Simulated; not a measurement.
**Charge transition levels of the Li on the Mg site in MgO, term by term**

Theory: DFT r2SCAN, scalar-relativistic, plane waves, PAW. Run with 500 eV cutoff, 2×2×2 k-mesh, shifted by half a step, Gaussian smearing of 0.01 eV, collinear spin in charge 0 alone.

Host crystal, relaxed:

```
Mg O
1.0
     0.00000    2.10220    2.10220
     2.10220    0.00000    2.10220
     2.10220    2.10220    0.00000
Mg O
1 1
Direct
  0.00000 0.00000 0.00000
  0.50000 0.50000 0.50000
```

The Li on the Mg site was set at (0.000, 0.000, 0.000) of the host cell, in a supercell of 32 sites (297 Å³), relaxed at fixed cell in each charge q, from a start with the atoms near it displaced at random. The host's Kohn–Sham gap is 5.68 eV and its static dielectric constant 9.8 (mean). For each charge: the supercell's free energy over the neutral one with q electrons exchanged at the valence band top, F(q) − F(0) + qE_v; the image-charge term; and the term that aligns the potential far from the defect with the host's.

With moments and this functional the run may sit in a state above the lowest one.

```csv
q,F(q) − F(0) + qE_v (eV),image charge (eV),alignment (eV)
0,0.000,0.000,0.000
-1,-0.519,0.319,0.274
```

Problem. Add the terms and find the levels between neighbouring charges, ε(q/q′) = [A(q′) − A(q)]/(q − q′), with and without the two corrections.

Solution. A(q): 0.000 eV for 0, 0.074 eV for -1.
```tsv
level	corrected (eV over E_v)	uncorrected (eV)
(0/-1)	0.07	-0.52
```

As a check, a point charge in a simple cubic cell of this volume has q²αe²/(2εL) = 0.314 q² eV (e² = 14.40 eV Å, α = 2.837, L = 6.67 Å); the shape of the real cell can change it somewhat. The term grows as q², so it pushes donor levels down and acceptor levels up. The program doubts the alignment for q = -1, so levels beside it are uncertain by about that term.

Problem. Which of these charges is lowest with the Fermi level at the valence band top, at mid-gap and at the conduction band bottom?

Solution. The line A(q) + qE_F that lies lowest gives the charge: 0 at E_F = 0.00 eV, -1 at E_F = 2.84 eV, -1 at E_F = 5.68 eV. In charge 0 the cell has partly filled levels, from a carrier spread over the host's bands, a defect level that the small cell broadens into a band, or a degenerate defect level, so the levels beside it are doubtful. Without the alignment that the program doubts, the level (0/-1) would lie at -0.20 eV, outside the gap, so these runs don't decide whether the defect changes charge there. Charges beyond those computed could lie lower near the band edges.

Problem. The neutral defect forms at 3.94 eV with atoms taken from and returned to the elements. What are the formation energies at those three Fermi levels, and what share of sites would hold the defect at 1200 K with E_F at mid-gap, if the host still stood at that temperature?

Solution. E_f = E_f(0) + A(q) + qE_F = 3.94, 1.17, -1.67 eV. In the dilute limit the share is exp(−E_f/k_BT) = exp(−1.167/0.1034) = 1.3×10⁻⁵, leaving out degeneracy and vibrational entropy. A negative value marks a Fermi level that can't be reached at these chemical potentials: the defect would form first and pull it back. Both elements stand at their elemental potentials, a limit that the host or competing compounds often put out of reach. The small cell and the narrow Kohn–Sham gap leave errors of tenths of an eV or more, which change the share by orders of magnitude.

Cost: 3 runs of about 17 core-minutes in all, on Intel Xeon Processor @ 2.70GHz (shared hosts).